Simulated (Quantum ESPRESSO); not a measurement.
**YbP under changes of volume**

One of the cells (21.387 Å³/atom); the others are scaled copies at fixed shape and fractional positions:

```
CELL_PARAMETERS angstrom
0.00000 2.77575 2.77575
2.77575 0.00000 2.77575
2.77575 2.77575 0.00000
ATOMIC_POSITIONS crystal
Yb 0.50000 0.50000 0.50000
P 0.00000 0.00000 0.00000
```

```yaml
Program: Quantum ESPRESSO 7.5
Functional: PBEsol
Potentials_or_basis: SSSP 1.3 efficiency PBE
Cutoff: 748 eV
Density_cutoff: 5987 eV
k_mesh: 8 × 8 × 8
Occupations: fermi-dirac, width 0.05 eV
Spin: collinear spin, ferromagnetic start
Starting_moments: "[1.0, 0.0] μB"
```

```csv
volume (Å³/atom),energy over the lowest point (meV/atom),pressure (GPa)
20.103,?,?
20.531,1.85,1.5
20.959,0.00,-0.2
21.387,2.26,-1.5
21.814,8.24,-2.9
22.242,17.57,-4.0
22.670,29.92,-5.2
```

What does the run at 20.103 Å³/atom give?

Energy over the lowest point 8.24 meV/atom; pressure 3.2 GPa.

Worked out: A Birch-Murnaghan fit of order 3 (a polynomial in V^(-2/3)) to the other rows has its minimum at 20.93 Å³/atom with B0 = V·E''(V) = 76 GPa and B' = 4.1. It gives 8.29 meV/atom at 20.103 Å³/atom, against the run's 8.24, and -dE/dV = 3.3 GPa, against 3.2.

Energies are extrapolated to zero smearing.

Caveats: the potentials were made for another functional, which shifts forces and pressure; without U or exact exchange the f levels are misplaced, which can close gaps and shift moments and volumes.

Time and hardware: 7 timed runs behind this (PBEsol single point; inputs of 2 atoms) took 68 s to 2.2 min of wall time each (median 71 s), on 2 MPI ranks of Intel Xeon Platinum 8559C (Emerald Rapids). Launch command: `OMP_NUM_THREADS=1 mpirun -n 2 pw.x -nk 2 -in pw.in > pw.out`. The hosts were shared with other jobs.
